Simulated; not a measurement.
# CdTe with iodine replacing Te: Gradients around a point defect

Defect: iodine replacing Te, cell charge +1, 54 atoms; a supercell of CdTe (zinc blende type, F-43m) built from an entry of the Crystallography Open Database (COD), with the ions relaxed around the defect (PBE).

Space group F-43m (No. 216); a = 19.2300 Å.

```csv
site,Wyckoff,site symmetry,x,y,z
Cd1,16e,.3m,0.4105,0.0895,0.4105
Cd3,24g,2.mm,0.7500,0.0833,0.7500
Cd5,48h,..m,0.7517,0.9171,0.5829
Cd14,4d,-43m,0.7500,0.7500,0.7500
Cd18,16e,.3m,0.0839,0.5839,0.9161
I,4a,-43m,0.5000,0.0000,0.5000
Te29,48h,..m,0.6671,0.9982,0.6671
Te32,16e,.3m,0.8332,0.8332,0.6668
Te36,16e,.3m,0.1669,0.6669,0.8331
Te42,24f,2.mm,0.0000,0.6657,0.0000
```

One atom of each set is listed; the run and its k-mesh use a cell of 54 atoms with edges of 13.60, 13.60, 13.60 Å.

Computed with an electronic-structure code: DFT, PBE, plane waves and PAW, scalar-relativistic, 420 eV cutoff, Γ-centred 2×2×2 k-points, Fermi–Dirac smearing 0.01 eV, cell charge +1.

Conventions: |V_zz| ≥ |V_yy| ≥ |V_xx|, η = (V_xx − V_yy)/V_zz, C_Q = eQV_zz/h.

Moments used: Q(127I) = -688.2 mb. A dash for C_Q marks nuclei without such a moment.

Question: List the sites by distance from the defect with their parameters.

Answer: The run is not spin-polarised.

| site | atoms alike | distance (Å) | to the next image (Å) | V_zz (10²¹ V/m²) | η | C_Q (MHz) |
| --- | --- | --- | --- | --- | --- | --- |
| I | 1 | 0.00 | 13.60 | 0.00 | – | 0 |
| Cd1 | 4 | 2.98 | 11.29 | 12.92 | 0.00 | – |
| Te29 | 12 | 4.54 | 9.05 | 4.14 | 0.05 | – |
| Cd5 | 12 | 5.34 | 9.47 | -1.12 | 0.82 | – |
| Te42 | 6 | 6.43 | 10.13 | 1.08 | 0.22 | – |
| Cd3 | 6 | 6.98 | 6.98 | 0.64 | 0.29 | – |
| Te32 | 4 | 7.85 | 7.85 | 0.042 | 0.00 | – |
| Te36 | 4 | 7.85 | 7.85 | -0.50 | 0.00 | – |
| Cd18 | 4 | 8.32 | 8.32 | -0.55 | 0.00 | – |
| Cd14 | 1 | 8.33 | 8.33 | 0.00 | – | – |

In the pure host every site is cubic and has no gradient, so all of these come from the defect and its images; values under about 0.05 can also be noise of the relaxation.

The impurity has 4 Cd at 2.98 Å.

The defect repeats with the cell of 54 atoms, so it feels its images. Cd3, Te32, Te36, Cd18 and Cd14 lie about as near to a second image as to the first, so V_zz and η there (zeros too) aren't those beside a lone defect. The relaxation keeps the site symmetry -43m of the start, so the impurity can't leave its site; a start off the site could end lower. A uniform background compensates the cell's charge. Without spin–orbit coupling the gradients at and beside I and Te can be off by some per cent, at some sites by more. With a gap of 0.9 eV on this mesh, small gradients can still move by 0.1 × 10²¹ V/m² or more as the k-mesh gets denser.

Timing: a run of the calculation behind this (54 atoms in its input) needed 10 min (wall time) on 4 threads of Intel Xeon at 2.5 GHz (Skylake/Cascade Lake), with a peak memory of 6.3 GiB. Command: `dft run input.yaml --threads 4 --pin off --max-ram 10240MiB --backend cpu --events-out ev --progress --plain --runs-dir out`. The machine was shared, and the program was a development build.
